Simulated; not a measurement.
# InAs (F-43m): a series of runs, part 2 of 2

The steps go on from the part before.

## Step 3: Single point, r2SCAN, 26.39 Å³/atom (volume scaled by 0.96)

File input.yaml:

```yaml
crystal:
  lattice:
    - [0.0, 2.9772112161, 2.9772112161]
    - [2.9772112161, 0.0, 2.9772112161]
    - [2.9772112161, 2.9772112161, 0.0]
  atoms:
    - { symbol: In, position: [0.0, 0.0, 0.0] }
    - { symbol: As, position: [0.75, 0.75, 0.75] }
hamiltonian:
  xc: r2scan
  pseudopotentials: { kind: paw, core: small }
kpoints:
  mp_grid: { grid: [8, 8, 8] }
scf:
  occupations: { method: fermi_dirac, width: 0.15 }
output:
  forces: true
  stress: true
  eigenvalues: true
  write_density: true
  write_potential: true
  elf: true
  volumetric_format: npy
```

Potentials or basis: built-in PAW.

Command:

```console
$ dft run input.yaml --threads 1 --pin off --max-ram 2560MiB --backend cpu --events-out ev --progress --plain --runs-dir out
```

Output:

```text
Warning: of In, As the run reads no dataset of the core that `hamiltonian.pseudopotentials.core` asks for: this build lists none beside the file that it uses, or the input names that file
Warning: RAYON_NUM_THREADS=1 ignored (pool sized by the plan → 1); use --threads N
Engine: dft, x86_64-unknown-linux-gnu
Pseudopotentials: kind: paw
Pseudopotential: In, paw, valence charge 13, recommended cutoff 500 eV (meta_gga), In.paw
Pseudopotential: As, paw, valence charge 15, recommended cutoff 500 eV (meta_gga), As.paw
Functional definition: r2SCAN
  parameter k0 = 0.174
  parameter k1 = 0.065
  parameter a1 = 4.9479
  exchange = r2scan_x(k0 = k0, k1 = k1, a1 = a1)
  correlation = r2scan_c
Crystal: 2 atoms, lattice volume = 52.779 Å³
Basis set: ecut = 500 eV, 1363 PW (Γ), exchange–correlation on 128×128×128 points (64 copies of the dense FFT grid, shifted against one another)
Bands: 18, of which v1, the nominal top of the filled ones, is band 14 counted from 1 (13 counted from 0)
Symmetry: 24 space group operations
Space group: F-43m (ITA 216), of the structure as read, at distance tolerance 3.8e-5 Å
k-points: 29 of 512 (time reversal used)
Non-local potential: In, projectors of the file, l = 0: 2, l = 1: 2, l = 2: 2, l = 3: 2
Non-local potential: As, projectors of the file, l = 0: 2, l = 1: 2, l = 2: 3, l = 3: 1
PAW form: soft (Blöchl's): semilocal exchange-correlation on the pseudo side does not see the compensation charge
PAW frozen core: In, regenerated for the run's functional (the file was generated under x = pbe(κ = 0.804, μ = 0.2195149727645171), c = pbe(β = 0.06672455060314922))
[... 19 lines left out ...]
Harris-Foulkes:  -10477.112413 eV  (|F-HF|=3.93e-8)
Internal energy: -10477.110501 eV  (E = F + TS)
E sigma→0 (E₀):  -10477.111457 eV
Entropy (-TS):   -0.001912 eV (-0.956 meV/atom)
Fermi energy:    8.715679 eV
--- Per-component energies (eV) ---
  E_band       = -315.232319
  E_kinetic    = 348.367969
  E_local      = -3216.124305  (includes V_loc(G=0)·N_el)
  E_nonlocal   = -301.961591
  E_hartree    = 1564.477486
  E_xc         = -275.849043
  E_vxc        = -192.016790  (∫ρ·V_xc dr)
  E_paw        = -6033.098046  (= ΣΔE_a)
  E_vpaw       = -94.243090  (= ΣTr[D̂ρ^β])
  E_aug_tail   = 0.000003  (compensation charges beyond the density's cutoff)
  E_vtau       = 11.786057  (kinetic-family band-sum trace: ∫τ·v_τ [+ j·A + Jᵃ·Aᵃ] dr)
  E_ewald      = -2562.431111
  E_core_change = -0.491862  (= ΣΔE_core)
  E_smearing   = -0.001912  (= −TS)
  E_closure    = 0.000000  (closes the sum)
  Σ components = -10477.112413   (vs F -10477.112413, Δ=0.00e0)
--- Forces (eV/Å), atoms counted from 1 ---
  atom   1  In    -0.00000000     0.00000000    -0.00000000
  atom   2  As     0.00000000    -0.00000000     0.00000000
  max |Σ_I F_I| component: 2.64e-16 eV/Å
--- Stress (GPa, compression-positive) ---
        5.318353       0.000000      -0.000000
        0.000000       5.318353       0.000000
       -0.000000       0.000000       5.318353
  P = ⅓ Tr σ = 5.3184 GPa (53.184 kbar)
--- Band table (eV; the first three rows and the last of 29) ---
  k-point 0: bands = ["-27.3964", "-27.3964", "-27.3964", "-27.3848", "-27.3848", "-6.7375", "-6.7375", "-6.7375", "-6.5769", "-6.5769", "-4.3620", "8.2544", "8.2544", "8.2544", "8.7596", "12.5565", "12.5565", "12.5565"]
  k-point 1: bands = ["-27.3964", "-27.3964", "-27.3964", "-27.3847", "-27.3847", "-6.7647", "-6.7300", "-6.7300", "-6.5770", "-6.5770", "-4.1766", "6.4801", "8.0438", "8.0438", "9.8739", "12.7611", "12.8621", "12.8621"]
  k-point 2: bands = ["-27.3965", "-27.3962", "-27.3962", "-27.3847", "-27.3847", "-6.8242", "-6.7140", "-6.7140", "-6.5754", "-6.5754", "-3.6700", "4.4554", "7.6278", "7.6278", "10.0095", "13.3199", "13.3199", "14.0073"]
  k-point 28: bands = ["-27.3964", "-27.3964", "-27.3957", "-27.3847", "-27.3843", "-6.9416", "-6.6714", "-6.6438", "-6.5960", "-6.5671", "-1.9808", "2.2783", "5.0185", "5.1098", "12.8674", "13.0664", "13.8895", "14.7991"]
```

rho_z.tsv:

```text
# z_ang	rho[e/angstrom^3]
# format = dft-planar-average/11
# lattice	0.000000000	2.977211216	2.977211216
# lattice	2.977211216	0.000000000	2.977211216
# lattice	2.977211216	2.977211216	0.000000000
# sites	2
# site	49	0.000000000	0.000000000	0.000000000
# site	33	4.465816824	4.465816824	4.465816824
0.000000	8.786820e-1
0.131575	8.217780e-1
0.263151	7.177907e-1
0.394726	5.862791e-1
0.526302	4.505134e-1
0.657877	3.293499e-1
[... 24 lines left out ...]
3.947262	8.551609e-1
4.078837	8.838909e-1
```

v_z.tsv:

```text
# z_ang	v_es[eV]	v_tot[eV]
# format = dft-planar-average/11
# xc	r2scan
# density_cutoff_ev	2000
# datasets	In=:simpson_from_first_knot:soft:shift=0	As=:simpson_from_first_knot:soft:shift=0
# lattice	0.000000000	2.977211216	2.977211216
# lattice	2.977211216	0.000000000	2.977211216
# lattice	2.977211216	2.977211216	0.000000000
# sites	2
# site	49	0.000000000	0.000000000	0.000000000
# site	33	4.465816824	4.465816824	4.465816824
0.000000	5.548139e-1	-1.221572e1
0.131575	1.311571e0	-1.102772e1
0.263151	2.098783e0	-9.666699e0
0.394726	2.939076e0	-8.159253e0
0.526302	3.911374e0	-6.399637e0
0.657877	5.024833e0	-4.366199e0
[... 24 lines left out ...]
3.947262	-2.896423e-1	-1.350012e1
4.078837	-4.373400e-2	-1.311952e1
```

It took 5.1 s on 1 thread of AMD EPYC 9B14 (Zen 4), shared host; peak memory 0.54 GiB.

What came out:

```yaml
Free_energy: -10477.1124 eV
Pressure: 5.3 GPa
Band_gap_on_the_k_mesh: 0.51 eV, direct
```

Caveat: spin-orbit coupling is left out, which moves the levels of the heavy elements; the PAW data sets come from PBE, with cores solved anew for the run's functional, which leaves a small shift of forces and pressure.

## Step 4: Wannier functions, r2SCAN (volume scaled by 0.96)

input.yaml, as its differences from that of step 3:

```diff
@@ -15,9 +15,10 @@
   occupations: { method: fermi_dirac, width: 0.15 }
+  n_extra_bands: 14
 output:
-  forces: true
-  stress: true
   eigenvalues: true
-  write_density: true
-  write_potential: true
-  elf: true
-  volumetric_format: npy
+  wannier:
+    kmesh: [6, 6, 6]
+    projections: [{ site: 1, l: p }]
+    minimise: true
+    write_xyz: true
+    disentanglement: { window: [-1.2, 20.3], frozen_window: [0.3, 8.6] }
```

File wannier.win:

```
! dft wannier90 interface
! projections by site (counted from 0) and shell: 1 4P
! states of the run's bands (counted from 1): 1-24
num_bands = 24
num_wann  = 3
num_iter  = 2000
dis_win_min = -1.2
dis_win_max = 20.3
dis_froz_min = 0.3
dis_froz_max = 8.6
dis_num_iter = 10000
guiding_centres = true
write_xyz = true

begin unit_cell_cart
Ang
                      0.0             2.9772112161             2.9772112161
             2.9772112161                      0.0             2.9772112161
             2.9772112161             2.9772112161                      0.0
end unit_cell_cart

begin atoms_frac
In                       0.0                      0.0                      0.0
As                      0.75                     0.75                     0.75
end atoms_frac

mp_grid = 6 6 6

begin kpoints
                      0.0                      0.0                      0.0
                      0.0                      0.0      0.16666666666666666
                      0.0                      0.0       0.3333333333333333
                      0.0                      0.0                      0.5
                      0.0                      0.0       0.6666666666666666
                      0.0                      0.0       0.8333333333333334
[... 208 lines left out ...]
       0.8333333333333334       0.8333333333333334       0.6666666666666666
       0.8333333333333334       0.8333333333333334       0.8333333333333334
end kpoints

fermi_energy = 8.694384188918226

begin projections
f=0.75,0.75,0.75: p
end projections
```

File wannier_centres.xyz:

```xyz
5
Wannier centres, written by dft wannier90 interface
X          4.77575580       4.62611294       4.62611294
X          4.30552071       4.15587785       4.62611294
X          4.30552070       4.62611295       4.15587785
In         0.00000000       0.00000000       0.00000000
As         4.46581682       4.46581682       4.46581682
```

Potentials or basis: built-in PAW.

Command:

```console
$ dft run input.yaml --threads 1 --pin off --max-ram 2560MiB --backend cpu --events-out ev --progress --plain --runs-dir out
```

Output:

```text
Warning: of In, As the run reads no dataset of the core that `hamiltonian.pseudopotentials.core` asks for: this build lists none beside the file that it uses, or the input names that file
Warning: RAYON_NUM_THREADS=1 ignored (pool sized by the plan → 1); use --threads N
scf.n_extra_bands = 14 over 14 filled bands (N_el = 28.0): the run solves 28 bands
[... 10 set-up lines as earlier in the session ...]
Crystal: 2 atoms, lattice volume = 52.779 Å³
Basis set: ecut = 500 eV, 1363 PW (Γ), exchange–correlation on 128×128×128 points (64 copies of the dense FFT grid, shifted against one another)
Bands: 28, of which v1, the nominal top of the filled ones, is band 14 counted from 1 (13 counted from 0)
[... 2 set-up lines as earlier in the session ...]
k-points: 29 of 512 (time reversal used)
[... 4 set-up lines as earlier in the session ...]
PAW frozen core: As, regenerated for the run's functional (the file was generated under x = pbe(κ = 0.804, μ = 0.2195149727645171), c = pbe(β = 0.06672455060314922))
PAW one-centre angular grid: In, 590 points (default); XC on 289 of its mesh's 2783 points in the sphere
PAW one-centre angular grid: As, 590 points (default); XC on 160 Gauss nodes
Initial density: superposition of atomic densities (neutral atoms: chi_scale 0, normalization atom), corrected by the library's trained network
[... 1 set-up line as earlier in the session ...]
Functional: x = r2scan, c = r2scan; τ floored in thin density (d = 2e-4 eV/Å³)
SCF iter   1: F=—  HF=-10477.102488 eV  |F-HF|=—  |Δ(HF+E_count)|=         —  Δρ=6.14e-3  dr2=1.12e-2  dr2_τ=1.00e-2  ethr=1.77e-3  ⟨swp⟩=5.3  Hψ=3994  notcnv=0  defer=101
preconditioner: auto → Kerker (q_TF=auto, 2.455 Å⁻¹)  [metal: Δε(μ)=0.457 eV  Ē_g=22.937 eV  σ=0.150 eV  W_gap=0.47  n_scr=14 (ndim 8)  ℏωp=21.7 eV  f_vac=0.088  D(μ)=0.02/eV (n_scr^D=0)]
SCF iter   2: F=—  HF=-10477.112272 eV  |F-HF|=—  |Δ(HF+E_count)|=   9.78e-3  Δρ=2.87e-3  dr2=2.61e-3  dr2_τ=7.94e-5  ethr=4.01e-5  ⟨swp⟩=2.0  Hψ=1691  notcnv=0  defer=164
preconditioner: auto → none  [insulator: Δε(μ)=0.496 eV  Ē_g=22.845 eV  σ=0.150 eV  W_gap=0.52  n_scr=14 (ndim 8)  ℏωp=21.7 eV  f_vac=0.088  D(μ)=0.02/eV (n_scr^D=0)  ε∞_Penn≈1.9]
SCF iter   3: F=—  HF=-10477.112362 eV  |F-HF|=—  |Δ(HF+E_count)|=   9.04e-5  Δρ=6.24e-4  dr2=1.77e-4  dr2_τ=6.07e-6  ethr=9.32e-6  ⟨swp⟩=2.0  Hψ=793  notcnv=0  defer=164
SCF iter   4: F=—  HF=-10477.112417 eV  |F-HF|=—  |Δ(HF+E_count)|=   5.42e-5  Δρ=2.38e-4  dr2=3.17e-5  dr2_τ=6.86e-7  ethr=6.33e-7  ⟨swp⟩=2.0  Hψ=1055  notcnv=0  defer=164
SCF iter   5: F=—  HF=-10477.112411 eV  |F-HF|=—  |Δ(HF+E_count)|=   5.11e-6  Δρ=5.88e-5  dr2=9.01e-7  dr2_τ=3.96e-8  ethr=1.13e-7  ⟨swp⟩=2.1  Hψ=1053  notcnv=0  defer=164
SCF iter   6: F=-10477.112413 eV  HF=-10477.112413 eV  |F-HF|=4.29e-8  |Δ(HF+E_count)|=   1.53e-6  Δρ=1.22e-5  dr2=3.30e-8  dr2_τ=2.30e-9  ethr=3.57e-10  ⟨swp⟩=9.9  Hψ=4056  notcnv=0
SCF 1 converged in 6 iterations: F = -10477.112413 eV  dr2 = 3.30e-8
NSCF: frozen V_eff on 19 k-points
the Wannier pass solved 19 of the 216 points of its mesh, and has the states at the others by symmetry: states obtained by the crystal's operations at points that were solved too leave a residual of 3.63e-13 eV (read by the count's bands and the next), within 6.67e-6 eV
SCF converged after 6 iterations
Free energy (F): -10477.112413 eV
Harris-Foulkes:  -10477.112413 eV  (|F-HF|=4.29e-8)
Internal energy: -10477.110501 eV  (E = F + TS)
E sigma→0 (E₀):  -10477.111457 eV
Entropy (-TS):   -0.001912 eV (-0.956 meV/atom)
Fermi energy:    8.715666 eV
--- Per-component energies (eV) ---
  E_band       = -315.233384
  E_kinetic    = 348.368032
  E_local      = -3216.124869  (includes V_loc(G=0)·N_el)
  E_nonlocal   = -301.962139
  E_hartree    = 1564.478036
  E_xc         = -275.849086
  E_vxc        = -192.016847  (∫ρ·V_xc dr)
  E_paw        = -6033.097506  (= ΣΔE_a)
  E_vpaw       = -94.243003  (= ΣTr[D̂ρ^β])
  E_aug_tail   = 0.000003  (compensation charges beyond the density's cutoff)
  E_vtau       = 11.786058  (kinetic-family band-sum trace: ∫τ·v_τ [+ j·A + Jᵃ·Aᵃ] dr)
  E_ewald      = -2562.431111
  E_core_change = -0.491862  (= ΣΔE_core)
  E_smearing   = -0.001912  (= −TS)
  E_closure    = 0.000000  (closes the sum)
  Σ components = -10477.112413   (vs F -10477.112413, Δ=0.00e0)
--- Band table (eV; the first three rows and the last of 29) ---
  k-point 0: bands = ["-27.3965", "-27.3965", "-27.3965", "-27.3849", "-27.3849", "-6.7375", "-6.7375", "-6.7375", "-6.5769", "-6.5769", "-4.3621", "8.2544", "8.2544", "8.2544", "8.7596", "12.5565", "12.5565", "12.5565", "16.5394", "18.6045", "18.6045", "19.4376", "19.4376", "19.4376", "21.9168", "31.9868", "31.9868", "31.9868"]
  k-point 1: bands = ["-27.3965", "-27.3965", "-27.3965", "-27.3848", "-27.3848", "-6.7647", "-6.7300", "-6.7300", "-6.5770", "-6.5770", "-4.1766", "6.4801", "8.0438", "8.0438", "9.8739", "12.7611", "12.8621", "12.8621", "17.3976", "17.6533", "17.6533", "18.8661", "21.0269", "21.0269", "23.3125", "29.7213", "29.7213", "30.3146"]
  k-point 2: bands = ["-27.3966", "-27.3963", "-27.3963", "-27.3848", "-27.3848", "-6.8242", "-6.7140", "-6.7140", "-6.5754", "-6.5754", "-3.6700", "4.4554", "7.6278", "7.6278", "10.0094", "13.3199", "13.3199", "14.0073", "17.2525", "17.4087", "17.4087", "20.5861", "23.4027", "23.4027", "25.9095", "26.5020", "26.5020", "26.9412"]
  k-point 28: bands = ["-27.3965", "-27.3965", "-27.3958", "-27.3848", "-27.3844", "-6.9416", "-6.6714", "-6.6438", "-6.5960", "-6.5671", "-1.9808", "2.2783", "5.0184", "5.1098", "12.8674", "13.0664", "13.8895", "14.7991", "19.1599", "20.9309", "20.9944", "21.3721", "23.7412", "25.5828", "25.9039", "26.2073", "26.6527", "28.3283"]
Wannier search: line search 1 of at most 10000: gauge-dependent spread (as the search counts it) 0.9717634 Å², largest recent change 9.9e-2 Å² and fall left 9.9e-5 Å² against conv_tol 1.0e-10 Å², 0 stops escaped
```

Wall time 8.8 s (1 thread of AMD EPYC 9B14 (Zen 4), shared host); peak memory 0.57 GiB.

Results:

| Quantity | Value |
| --- | --- |
| Free energy | -10477.1124 eV |
| Band gap on the k mesh | 0.51 eV, direct |
| Total Wannier spread | 10.24 Å² over 3 functions |

Wannier centres (Å) and spreads (Å²):
```tsv
function	x	y	z	spread
1	4.306	4.626	4.156	3.412
2	4.306	4.156	4.626	3.412
3	4.776	4.626	4.626	3.412
```

Caveat: spin-orbit coupling is left out, which moves the levels of the heavy elements; the PAW data sets come from PBE, with cores solved anew for the run's functional, which leaves a small shift of forces and pressure.

## Step 5: Comparison with measurements

Step 2. Measured gap of InAs: 0.418 eV (direct; 4.2 K; a printed reference work, data compilation). This calculation gives 0.00 eV (-0.42 eV). The value is that of revPBE, without temperature or zero-point motion. Semilocal functionals fall short of measured gaps as a rule.
